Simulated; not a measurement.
**Al$_{2}$Ru: iterations to self-consistency**

Level of theory: DFT PBE, scalar-relativistic, plane waves, PAW.

```yaml
crystal:
  lattice:
    - [-1.56042, 1.56042, 4.22181]
    - [1.56042, -1.56042, 4.22181]
    - [1.56042, 1.56042, -4.22181]
  atoms:
    - { symbol: Al, position: [0.65920, 0.65920, 0.00000] }
    - { symbol: Al, position: [0.34080, 0.34080, 0.00000] }
    - { symbol: Ru, position: [0.00000, 0.00000, 0.00000] }
```

```json
{
 "plane-wave cutoff": "420 eV",
 "Γ-centred k-mesh": "18×18×18",
 "occupation rule": "Gaussian smearing, 0.1 eV",
 "spin treatment": "unpolarised"
}
```

Each run starts from superposed atomic densities and uses the program's default quasi-Newton mixer with a history of 8, at most 120 iterations and the default threshold on the density residual; only the mixing preconditioner differs.

| mixing preconditioner | iterations | converged | density residual (eV) at iterations 1, 3, 5 |
| --- | --- | --- | --- |
| none | 8 | yes | 4.1 0.76 0.00034 |
| kerker-dos | 10 | yes | 4.1 0.42 0.18 |
| ldos | 8 | yes | 4.1 0.57 0.0026 |
| local-kerker | 8 | yes | 4.1 0.091 0.00013 |

Cost: 4 runs of about 1.1 core-minutes in all, on Intel Xeon Processor @ 2.70GHz (shared hosts).